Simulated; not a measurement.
Runs of the program on SrHI. The structure is tetragonal, space group P4/nmm (No. 129). The conventional cell has a = 4.371 Å, b = 4.371 Å, c = 8.450 Å, α = 90.00°, β = 90.00°, γ = 90.00°. I (site symmetry 4mm) is surrounded by 4 Sr at 3.20 Å and 4 H at 3.35 Å. Sr (site symmetry 4mm) is surrounded by 4 H at 2.76 Å. H (site symmetry -4m2) has 4 Sr at 2.76 Å and 4 H at 3.09 Å as nearest neighbours.

| task | level | cutoff (eV) | basis error allowed | gap on the mesh (eV) | pressure (GPa) | largest force (eV/Å) |
| --- | --- | --- | --- | --- | --- | --- |
| band structure | LDA | 140 | 0.002 eV/atom | 2.15 | (a) | 1.66 |
| single point | PBEsol | 153 | 0.001 eV/atom | 2.20 | -0.6 | 1.70 |
| band structure | PBEsol | 140 | 0.002 eV/atom | 2.20 | -0.6 | 1.70 |
| band structure | r2SCAN | 140 | 0.002 eV/atom | (b) | 1.1 | 1.84 |

Alike in all rows: potentials or basis all-electron LAPW, scalar-relativistic; no spin polarisation; cell as given; k mesh 6 × 6 × 3; smearing fermi-dirac 0.05 eV.

**Question.** Estimate the missing entries.

**Answer.** (a) -1.9; (b) 2.72.

Caveats: spin-orbit coupling is left out, which moves the levels of the heavy elements; forces of over 1 eV/Å show positions far from the minimum, so gaps and moduli don't describe the material at rest; the mesh misses the band edges, which the band path finds closer together (some runs); an odd mesh through Γ misses points on the zone boundary, where band edges often lie (some runs).

A k mesh can miss the band edges, and the runs leave out spin-orbit coupling on I, Sr.

Not every run made on this cell is shown here.

Wall times with 6 atoms in the input: PBEsol single point, 6 s; LDA band structure, 6.9 s; PBEsol band structure, 7.3 s; r2SCAN band structure, 8.4 s. They ran on 4 threads of Intel Xeon 6975P-C (Granite Rapids). Launch command: `dft run input.yaml --threads 4 --pin off --max-ram 12288MiB --backend cpu --events-out ev --progress --plain --runs-dir out`. Each time covers all that its run computed. The hosts were shared, and the program was a development build.
